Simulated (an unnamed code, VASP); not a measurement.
**Two plane-wave programs on Cr**

```xyz
1
Lattice="0.0000 1.7891 1.7891 1.7891 0.0000 1.7891 1.7891 1.7891 0.0000" Properties=species:S:1:pos:R:3 pbc="T T T"
Cr    0.0000    0.0000    0.0000
```

Alike in both runs: functional PBEsol; k mesh 20 × 20 × 20; occupations gaussian, width 0.1 eV; no spin polarisation.

The unnamed code relaxed the structure, and its values are those at the end. VASP's run is a single point on that final structure, the one shown.

```csv
,VASP,unnamed code
version,VASP 6.6.1,unnamed code
potentials or method,"VASP PAW PBE potentials, release 64 (Cr_pv)","scalar-relativistic, plane waves, PAW"
plane-wave cutoff (eV),520,420
valence electrons in the cell,12,14
```

The unnamed code gave:

```
gap on the k mesh at the Fermi level (eV) : none
pressure (GPa)                            : 0.0
```

Q: Which values does VASP return?

A: gap on the k mesh at the Fermi level (eV): none; pressure (GPa): -0.5.

A gap of «none» marks a metal or a gap that the smearing closes. The two sets of potentials don't hold the same shells in valence.

Caveats: the PAW data sets were made with another functional, which shifts forces and pressure a little (VASP); the run has no spin polarisation. Spin polarisation is off, so any magnetic state and its effect on volume and gap are missing.
